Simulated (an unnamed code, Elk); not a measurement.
## Core levels of SmAg

```
Sm Ag
1.0
     3.67300    0.00000    0.00000
     0.00000    3.67300    0.00000
     0.00000    0.00000    3.67300
Sm Ag
1 1
Direct
  0.50000 0.50000 0.50000
  0.00000 0.00000 0.00000
```

Atom numbers follow the list: Sm1, Ag2.

The cell is COD entry 1509544, as deposited and not checked against the literature; nothing was relaxed.

Where the f shell is localised, expect the real compound to differ from this run without U.

Runs of this kind can end on a higher state of the open shell or of the magnetic order, so this needn't be the ground state of the method.

Theory: DFT, PBE, all-electron APW+lo, Dirac cores, scalar-relativistic bands in Elk 11.2.3 with local patches.

Sampling and basis: a Γ-centred 8×8×8 k mesh, Fermi–Dirac smearing of 0.0272 eV, R·Kmax = 8 on the mean sphere radius, lmax = 10, spin-polarised from start moments Sm1 up, ending with a cell moment of 6.21 μB; the unnamed code's LAPW agrees with Elk's plain run of this crystal in finding no gap and within 0.2 μB a magnetic atom in the moment (where the two part, Elk's levels and gaps are left out).

Levels are Kohn–Sham eigenvalues in eV below the Fermi level. Cores are solved by the Dirac equation on point nuclei, without Breit or QED terms; the bands are scalar-relativistic. These are initial-state values: measured binding energies are usually larger (except deep s levels of the heaviest atoms), while splittings and shifts carry over better.

Sm1 (sphere radius 2.80 bohr, 60.10 e inside): 1s 46630.4, 2s 7613.1, 2p1/2 7215.4, 2p3/2 6612.5, 3s 1665.28, 3p1/2 1494.26, 3p3/2 1372.19, 3d3/2 1075.84, 3d5/2 1049.33, 4s 327.87, 4p1/2 262.30, 4p3/2 235.46, 4d3/2 127.59, 4d5/2 122.79
Ag2 (sphere radius 2.60 bohr, 46.02 e inside): 1s 25313.8, 2s 3724.4, 2p1/2 3460.8, 2p3/2 3285.5, 3s 680.95, 3p1/2 576.12, 3p3/2 545.17, 3d3/2 359.67, 3d5/2 353.43

(1) What are the spin–orbit splittings of the core shells of Ag2?

## Answers

(1) 2p 175.3 eV, 3p 31.0 eV, 3d 6.2 eV.

Wall time with 2 atoms in the input: unnamed code, 1.8 min, on one thread (processor not recorded). The unnamed code was a development build.
